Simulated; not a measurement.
**Straining BeCo**

The calculation used an electronic-structure code, DFT PBEsol, scalar-relativistic, plane waves, PAW. Settings: 420 eV cutoff, 20×20×20 k-mesh, Gaussian smearing of 0.10 eV, collinear spin.

Starting point, cell and atoms relaxed:

```yaml
crystal:
  lattice:
    - [2.56590, 0.00000, 0.00000]
    - [0.00000, 2.56590, 0.00000]
    - [0.00000, 0.00000, 2.56590]
  atoms:
    - { symbol: Be, position: [0.00000, 0.00000, 0.00000] }
    - { symbol: Co, position: [0.50000, 0.50000, 0.50000] }
```

Deformation: uniaxial strain along c, with the lengths of a and b and the atoms relaxed and the angles held, all within the symmetry that the strain leaves. Energies are extrapolated to zero smearing.

```csv
strain (%),ΔE (meV/atom),a (Å),b (Å),c (Å),moment (μB/cell)
-3.0,6.3,2.590,2.590,2.489,0.36
-2.0,2.7,2.582,2.582,2.515,0.36
-1.0,0.7,2.574,2.574,2.540,0.36
+0.0,0.0,2.566,2.566,2.566,0.36
+1.0,0.7,2.558,2.558,2.592,0.36
+2.0,2.5,2.550,2.550,2.617,0.37
+3.0,5.5,2.543,2.543,2.643,0.37
```

(1) What stiffness (1/V) d²E/dε² at zero strain does a cubic fit over all points give?

(2) How does the free axis a answer a small strain?

Answers

(1) A cubic fit gives (1/V) d²E/dε² = 249 GPa at zero strain (Young's modulus along this axis, angles held).

(2) Between the innermost points its strain is -0.31 times the applied one.

Wall time of the runs with 2 atoms in the input, where recorded: PBEsol single point, 17 s on one thread of Arm Neoverse V1; PBEsol cell relaxation (6 runs), 98 s to 1.7 min each on one thread of Arm Neoverse V2. The times give a sense of scale, and aren't a controlled comparison. The hosts were shared, and the program was a development build.
